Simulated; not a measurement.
LaS under changes of volume

One of the cells (25.077 Å³/atom); the others are scaled copies at fixed shape and fractional positions:

```
CELL_PARAMETERS angstrom
0.00000 2.92700 2.92700
2.92700 0.00000 2.92700
2.92700 2.92700 0.00000
ATOMIC_POSITIONS crystal
La 0.00000 0.00000 0.00000
S 0.50000 0.50000 0.50000
```

- Program: an electronic-structure code
- Functional: LDA
- Potentials or basis: all-electron LAPW, scalar-relativistic
- Cutoff: 155 eV (chosen from the basis error)
- Basis error allowed: 0.002 eV/atom
- k mesh: 8 × 8 × 8
- Occupations: gaussian, width 0.15 eV
- Spin: no spin polarisation
- Hubbard terms: La f U = 8 eV

```tsv
volume (Å³/atom)	energy over the lowest point (meV/atom)	pressure (GPa)
23.572	13.68	4.4
24.074	3.54	2.2
24.575	0.00	0.2
25.077	2.37	-1.6
25.578	?	?
26.080	22.38	-4.6
26.581	38.96	-5.9
```

**Question.** What does the run at 25.578 Å³/atom give?

**Answer.** Energy over the lowest point 10.02 meV/atom; pressure -3.2 GPa.

Worked out: A Birch-Murnaghan fit of order 3 (a polynomial in V^(-2/3)) to the other rows has its minimum at 24.62 Å³/atom with B0 = V·E''(V) = 92 GPa and B' = 4.5. It gives 10.00 meV/atom at 25.578 Å³/atom, against the run's 10.02, and -dE/dV = -3.2 GPa, against -3.2.

Energies are extrapolated to zero smearing.

Caveats: U is the effective U less J, on atomic orbitals that reach past the spheres; U without spin polarisation on a metal has little footing.

Time and hardware: 7 timed runs behind this (LDA+U single point; inputs of 2 atoms) took 2 to 2.2 s of wall time each (median 2 s), on 2 threads of AMD EPYC 9R45 (Zen 5). Launch command: `dft run input.yaml --threads 2 --pin off --max-ram 5120MiB --backend cpu --events-out ev --progress --plain --runs-dir out`. The hosts were shared with other jobs. The program was a development build.
